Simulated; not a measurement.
Crystal: TiW.

```
CELL_PARAMETERS angstrom
1.59373 -2.25463 0.00000
1.59373 2.25463 0.00000
0.00000 0.00000 4.46812
ATOMIC_POSITIONS crystal
W 0.50000 0.50000 0.50000
Ti 0.00000 0.00000 0.00000
```

The cell comes from a database or a generator and needn't be the stable form of this composition.

Program: an electronic-structure code. Alike in all runs: task band structure; cell as given; smearing fermi-dirac 0.05 eV; basis error allowed 0.001 eV/atom.

Problem. Order these runs on this cell by their pressure, lowest first.
A. level LDA; potentials or basis all-electron LAPW, scalar-relativistic; spin off; k mesh 10 × 10 × 6; cutoff (eV) 281
B. level PBEsol; potentials or basis all-electron LAPW, non-relativistic; spin off; k mesh 10 × 10 × 6; cutoff (eV) 275
C. level PBEsol; potentials or basis all-electron LAPW, relativistic spinors; spin SOC, no magnetisation; k mesh 8 × 8 × 4; cutoff (eV) 282
D. level r2SCAN; potentials or basis all-electron LAPW, scalar-relativistic; spin off; k mesh 10 × 10 × 6; cutoff (eV) 281

Solution. A (-10.5 GPa), C (-5.1 GPa), D (-0.8 GPa), B (1.4 GPa).

Caveats: relativity is left out, which matters for the heavier elements (some runs); the k mesh is thin for a metal, which can move the energy by tens of meV per atom (some runs).

Not every run made on this cell is shown here.

Wall times with 2 atoms in the input: LDA band structure, 41 s; r2SCAN band structure, 49 s; PBEsol band structure, 2.2 min; PBEsol band structure with spin-orbit coupling, 7.5 min. They ran on one thread of Arm Neoverse V2 or Intel Xeon at 2.5 GHz (Skylake/Cascade Lake). This isn't a like-for-like benchmark. The hosts were shared with other jobs. The program was a development build.
